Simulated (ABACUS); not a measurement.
CdSe:

```
Cd Se
1.0
     0.00000    2.87396    2.87396
     2.87396    0.00000    2.87396
     2.87396    2.87396    0.00000
Cd Se
1 1
Direct
  0.00000 0.00000 0.00000
  0.50000 0.50000 0.50000
```

Measurements of this composition are mostly on another form, of space group No. 186.

```yaml
Program: ABACUS 3.10.1
Task: single point
Functional: PBE
Potentials_or_basis: PseudoDojo NC SR 0.4.1 PBE standard
Cutoff: 1401 eV
Density_cutoff: 5606 eV
Basis: plane waves
k_mesh: 8 × 8 × 8
Occupations: fermi-dirac, width 0.05 eV
Spin: no spin polarisation
```

On this cell: largest force zero by symmetry; band gap on the k mesh none (metal or under the smearing width).

The same run follows on a disturbed copy (atoms moved at random, drawn with an rms of 0.05 Å):

```
Cd Se
1.0
     0.00000    2.87396    2.87396
     2.87396    0.00000    2.87396
     2.87396    2.87396    0.00000
Cd Se
1 1
Direct
  0.98646 0.00218 0.01217
  0.49273 0.50827 0.48448
```

What changes?

The energy (extrapolated to zero smearing) moves by +2.3 meV/atom; largest force 0.096 eV/Å; band gap on the k mesh none (metal or under the smearing width).

Forces on the atoms (eV/Å):
```
Cd  -0.063 -0.063  0.035
Se   0.063  0.063 -0.035
```

Run times: of two timed runs behind this (PBE single point; inputs of 2 atoms), the shorter took 12 s of wall time and the longer 94 s, on 4 MPI ranks of Intel Xeon Platinum 8559C (Emerald Rapids). Launch command: `OMP_NUM_THREADS=1 mpirun -np 4 abacus > log`. The hosts were shared, so the times are rough.
